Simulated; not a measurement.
## Bi₂Pd (C2/m) under several functionals

Plane-wave DFT with scalar-relativistic PAW potentials. The same structure was relaxed (cell and atoms, symmetry kept) in separate runs at each level. No spin polarisation.

| level | cutoff (eV) | k mesh | V (Å³/atom) | a (Å) | b (Å) | c (Å) | β (°) | B0 (GPa) |
| --- | --- | --- | --- | --- | --- | --- | --- | --- |
| LDA | 420 | 10×10×6 | 24.178 | 12.576 | 4.208 | 5.629 | 103.135 | – |
| r2SCAN | 500 | 10×10×6 | 25.692 | 12.858 | 4.302 | 5.731 | 103.498 | – |
| PBE | 420 | 10×10×6 | 26.214 | 12.919 | 4.342 | 5.760 | 103.176 | – |

Task: Where does PBEsol (420 eV, k mesh 10×10×6) fall?

Result: V (Å³/atom) 24.820, a (Å) 12.678, b (Å) 4.252, c (Å) 5.672, β (°) 103.048, B0 (GPa) 66. Its volume is between those of LDA and r2SCAN. The usual order of volumes, LDA < PBEsol < PBE, holds here (24.178, 24.820, 26.214 Å³/atom). As a rule LDA overbinds; PBEsol, built on the gradient expansion of slowly varying densities, lies between LDA and PBE; PBE's stronger gradient term for exchange weakens bonds. r2SCAN lies 2.0 % under PBE in volume.

Spin–orbit coupling is left out, which can shift energies with elements as heavy as these.

Cost: 11 of the runs behind this (inputs of 6 atoms) took 79 s to 12 min of wall time each (median 2.2 min), on 1 to 2 threads of various Arm Neoverse and Intel Xeon processors. The hosts were shared, and the program was a development build.
